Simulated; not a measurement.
The system is CrB.

```
Cr B
1.0
     1.48450   -3.92900    0.00000
     1.48450    3.92900    0.00000
     0.00000    0.00000    2.93200
Cr B
2 2
Direct
  0.14450 0.85550 0.25000
  0.85550 0.14450 0.75000
  0.43500 0.56500 0.25000
  0.56500 0.43500 0.75000
```

Below is the output of the program for this cell. Logs are shortened: lines on timing, memory, paths and dates and some standing lists are left out, and cuts for length are marked.

```text
Warning: RAYON_NUM_THREADS=2 ignored (pool sized by the plan → 2); use --threads N
scf.n_extra_bands = 10 over 17 filled bands (N_el = 34.0): the run solves 27 bands
Engine: dft, x86_64-unknown-linux-gnu
Pseudopotentials: kind: paw
Pseudopotential: Cr, paw, valence charge 14, recommended cutoff 420 eV (normal), Cr.paw
Pseudopotential: B, paw, valence charge 3, recommended cutoff 420 eV (normal), B.paw
Functional definition: SPW92
  exchange = slater_x
  correlation = pw_c
Crystal: 4 atoms, lattice volume = 34.202 Å³
Basis set: ecut = 420 eV, 637 PW (Γ)
Bands: 27, of which v1, the nominal top of the filled ones, is band 17 counted from 1 (16 counted from 0)
Symmetry: 8 space group operations
Space group: Cmcm (ITA 63), of the structure as read, at distance tolerance 3.2e-5 Å
Magnetic group: BNS 63.457 (UNI 555), of the structure as read, at distance tolerance 3.2e-5 Å
k-points: 155 of 900
Non-local potential: Cr, projectors of the file, l = 0: 3, l = 1: 2, l = 2: 3, l = 3: 1
Non-local potential: B, projectors of the file, l = 0: 2, l = 1: 2, l = 2: 1
PAW form: soft (Blöchl's): semilocal exchange-correlation on the pseudo side does not see the compensation charge
PAW frozen core: Cr, regenerated for the run's functional, and the local potential with it (the file was generated under x = pbe(κ = 0.804, μ = 0.2195149727645171), c = pbe(β = 0.06672455060314922))
PAW frozen core: B, regenerated for the run's functional, and the local potential with it (the file was generated under x = pbe(κ = 0.804, μ = 0.2195149727645171), c = pbe(β = 0.06672455060314922))
PAW one-centre angular grid: Cr, 590 points (default); XC on 64 Gauss nodes
PAW one-centre angular grid: B, 110 points (default); XC on 64 Gauss nodes
Initial density: superposition of atomic densities (chi_scale 0.1, normalization cell)
Starting moments: Σ|m| = 6 μB on 2 of 4 sites
Initial wavefunctions: pseudopotential atomic-orbital guess
Functional: x = slater, c = lda
SCF iter   1: F=—  HF=-6959.675078 eV  |F-HF|=—  |Δ(HF+E_count)|=         —  Δρ=3.21e-1 (↑3.21e-1 ↓9.39e-2)  dr2=3.32e1  dr2_m=1.10e1  M=0.319 μB ∫|m|=0.344 μB  β_m=0.30  ethr=3.10e-3  ⟨swp⟩=4.8  Hψ=30154  notcnv=0  defer=10
Mixer restart at iter 1: flushing history
[... 18 lines left out ...]
Absolute magnetization: 0.0000 μB (∫|ρ↑−ρ↓|, with the PAW one-centre terms)
Spin contamination: 0.0000 ħ² per cell (⟨S²⟩ above its minimum at these occupations)
Per-site moments (μB) at R_I (Å): [(-6.249779114493062e-6, 0.8983753853271025), (-6.249779114544581e-6, 0.8983753853271025), (2.2874017569368589e-7, 0.737060278771392), (2.2874017572143625e-7, 0.737060278771392)]
Free energy (F): -6947.832420 eV
Harris-Foulkes:  -6947.832420 eV  (|F-HF|=2.00e-10)
Internal energy: -6947.808905 eV  (E = F + TS)
E sigma→0 (E₀):  -6947.820662 eV
Entropy (-TS):   -0.023515 eV (-5.879 meV/atom)
Fermi energy:    17.399131 eV
--- Per-component energies (eV) ---
  E_band       = -287.130469
  E_kinetic    = 788.217898
  E_local      = -2684.046261  (includes V_loc(G=0)·N_el)
  E_nonlocal   = 188.466105
  E_hartree    = 1170.637312
  E_xc         = -344.562031
  E_vxc        = -436.127221  (∫ρ·V_xc dr)
  E_paw        = -2426.043641  (= ΣΔE_a)
  E_vpaw       = -484.915365  (= ΣTr[D̂ρ^β])
  E_aug_tail   = 0.000704  (compensation charges beyond the density's cutoff)
  E_ewald      = -3641.300909
  E_core_change = 0.821918  (= ΣΔE_core)
  E_smearing   = -0.023515  (= −TS)
  E_closure    = 0.000000  (closes the sum)
  Σ components = -6947.832420   (vs F -6947.832420, Δ=0.00e0)
--- Forces (eV/Å), atoms counted from 1 ---
  atom   1  Cr    -0.00000000     0.08847907    -0.00000000
  atom   2  Cr     0.00000000    -0.08847907     0.00000000
  atom   3  B     -0.00000000    -0.07033213    -0.00000000
  atom   4  B      0.00000000     0.07033213     0.00000000
  max |Σ_I F_I| component: 0.00e0 eV/Å
--- Stress (GPa, compression-positive) ---
      -23.123801       0.000000       0.000000
        0.000000     -19.764127      -0.000000
        0.000000      -0.000000     -20.776316
  P = ⅓ Tr σ = -21.2214 GPa (-212.214 kbar)
--- Band table (eV; the first three rows and the last of 310) ---
  k-point 0 ↑: bands = ["-53.9357", "-53.8253", "-25.7931", "-25.6286", "-25.6257", "-25.5126", "-25.4170", "-25.3866", "4.3974", "10.4499", "13.5724", "13.8579", "14.0858", "14.2809", "15.6423", "16.6195", "17.1419", "17.2494", "17.7528", "17.9838", "18.5448", "21.3084", "22.1589", "23.0152", "26.0242", "26.2135", "27.6355"]
  k-point 1 ↑: bands = ["-53.9310", "-53.8272", "-25.7802", "-25.6394", "-25.6205", "-25.5142", "-25.4391", "-25.3963", "4.5817", "10.6038", "12.9942", "13.6823", "13.9990", "14.7165", "15.4941", "16.2683", "17.2836", "17.2995", "17.8017", "17.9795", "18.6417", "21.2753", "22.2156", "23.5025", "25.7060", "26.5105", "27.7766"]
  k-point 2 ↑: bands = ["-53.9179", "-53.8332", "-25.7440", "-25.6644", "-25.6064", "-25.5196", "-25.4961", "-25.4253", "5.1207", "10.9180", "11.7499", "13.8291", "13.9671", "14.9624", "15.0774", "15.5107", "17.4905", "17.6648", "17.9305", "18.0067", "18.8870", "21.0679", "22.4153", "24.5084", "25.0000", "27.2157", "27.9223"]
  k-point 154 ↓: bands = ["-53.8724", "-53.8652", "-25.8230", "-25.8136", "-25.5715", "-25.5391", "-25.4180", "-25.4123", "7.5708", "8.7011", "11.8348", "12.8978", "14.8255", "14.9706", "15.1792", "15.6983", "16.5008", "17.0559", "17.6229", "17.9085", "18.6805", "18.8873", "23.6426", "24.4464", "27.5291", "27.6450", "29.1778"]
```

Task: What input gives this log?

Result: Band structure with LDA, collinear spin, ferromagnetic start. The files as run (others can give the same):

input.yaml
```yaml
crystal:
  lattice:
    - [1.4845, -3.929, 0.0]
    - [1.4845, 3.929, 0.0]
    - [0.0, 0.0, 2.932]
  atoms:
    - { symbol: Cr, position: [0.1445, 0.8555, 0.25], spin: 3.0 }
    - { symbol: Cr, position: [0.8555, 0.1445, 0.75], spin: 3.0 }
    - { symbol: B, position: [0.435, 0.565, 0.25] }
    - { symbol: B, position: [0.565, 0.435, 0.75] }
hamiltonian:
  xc: lda
  pseudopotentials: { kind: paw }
magnetization:
  spin_polarized: true
kpoints:
  mp_grid: { grid: [10, 10, 9] }
  band_path:
    path:
      - [[0.0, 0.0, 0.0], [0.2856891624, 0.2856891624, 0.0], [0.0, 0.5, 0.0], [0.0, 0.5, 0.5], [0.2856891624, 0.2856891624, 0.5], [0.0, 0.0, 0.5], [0.0, 0.0, 0.0], [-0.5, 0.5, 0.0], [-0.2856891624, 0.7143108376, 0.0], [-0.2856891624, 0.7143108376, 0.5], [-0.5, 0.5, 0.5], [-0.5, 0.5, 0.0]]
      - [[0.0, 0.0, 0.5], [-0.5, 0.5, 0.5]]
    npoints: 14
scf:
  occupations: { method: fermi_dirac, width: 0.05 }
  n_extra_bands: 10
output:
  forces: true
  stress: true
  eigenvalues: true
  fatbands: true
```

Potentials or basis: built-in PAW.
Command:
```bash
$ dft run input.yaml --threads 2 --pin off --max-ram 5632MiB --backend cpu --events-out ev --progress --plain --runs-dir out
```

Caveat: the starting moments collapsed, and a magnetic state may lie lower; the PAW data sets come from PBE, with cores solved anew for the run's functional, which leaves a small shift of forces and pressure; the starting moments weren't kept.

Timing: the LDA band structure behind this (4 atoms in its input) needed 26 s of wall time on 2 threads of AMD EPYC 7R43 (Zen 3), with a peak memory of 0.52 GiB. The host was shared with other jobs. The program was a development build.
